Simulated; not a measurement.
Mo2N:

```
Mo N
1.0
     1.44078    0.83184    5.00210
    -1.44078    0.83184    5.00210
     0.00000   -1.66367    5.00210
Mo N
2 1
Cartesian
  0.0000 0.0000 11.3614
  0.0000 0.0000 3.6449
  0.0000 0.0000 0.0000
```

The cell comes from a database or a generator and needn't be the stable form of this composition.

```yaml
Program: an electronic-structure code
Task: relaxation of cell and atoms
Functional: PBEsol
Potentials_or_basis: built-in PAW
Cutoff: "420 eV (not typed: the program's choice for these potentials)"
k_mesh: 11 × 11 × 11
Occupations: fermi-dirac, width 0.05 eV
Spin: no spin polarisation
```

At the start: volume 11.99 Å³/atom.

Where does the relaxation end?

It ends after 7 steps and the volume is 11.74 Å³/atom (-2.1 %); space group R-3m (No. 166, to 0.05 Å).

The path:
```csv
step,energy change (eV),largest force (eV/Å),volume (Å³)
1,0.0000,0.2763,35.97
2,-0.0232,0.0443,35.33
3,-0.0238,0.0008,35.23
4,-0.0238,0.0000,35.23
5,-0.0227,0.0001,35.23
6,-0.0227,0.0002,35.23
7,-0.0227,0.0002,35.23
```

Final structure:
```xyz
3
Lattice="1.4378 0.8301 4.9195 -1.4378 0.8301 4.9195 0.0000 -1.6602 4.9195" Properties=species:S:1:pos:R:3 pbc="T T T"
Mo    0.0000    0.0000   11.1687
Mo    0.0000    0.0000    3.5899
N     0.0000    0.0000    0.0000
```

Caveat: the plane-wave basis is chosen anew once the cell has moved, so the energies of steps on either side of that aren't comparable; the PAW data sets come from PBE, with cores solved anew for the run's functional, which leaves a small shift of forces and pressure.

The PBEsol cell relaxation behind this (3 atoms in its input) needed 53 s on 2 threads of AMD EPYC (Zen 3), with a peak memory of 0.43 GiB. The command was `dft run input.yaml --threads 2 --pin off --max-ram 5632MiB --backend cpu --events-out ev --progress --plain --runs-dir out`. The host was shared with other jobs. The program was a development build.
